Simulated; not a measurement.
Space group Pm-3m (No. 221). a = 3.951 Å, b = 3.951 Å, c = 3.951 Å, α = 90.00°, β = 90.00°, γ = 90.00°
```csv
atom,site,symmetry,x,y,z
Sc,1a,m-3m,0.0000,0.0000,0.0000
Pt,3c,4/mm.m,0.0000,0.5000,0.5000
```

Equation of state of this ScPt3 structure (not necessarily the ground state), with shape and atoms relaxed at each volume where symmetry leaves them free. It has no gap at any of these volumes. Computed with DFT PBEsol, scalar-relativistic, plane waves, PAW.

Settings: cutoff 420 eV, Γ-centred mesh 10×10×10 on the computed 4-atom cell, Gaussian smearing of 0.10 eV; no spin polarisation.

```
V (Å³/atom) E − E(largest V) (meV/atom) P (GPa)
     14.499                         9.23    16.52
     14.961                       -25.03     7.52
     15.424                       -35.48     0.00
     15.887                       -26.04    -6.28
     16.350                         0.00   -11.49
```

Problem. Fit a third-order Birch–Murnaghan equation to E(V).

Solution. V0 = 15.42 Å³/atom, B0 = 229 GPa, B0' = 5.0.

Spin-orbit coupling is left out, which matters for the bands of heavy elements.

Wall-clock times with 4 atoms in the input, where recorded: PBEsol single point (7 runs), 6.1 to 10 s each; PBEsol cell relaxation, 34 s. They ran on one thread of Arm Neoverse V1. This isn't a like-for-like benchmark. The hosts were shared, so the times are rough. The program was a development build.
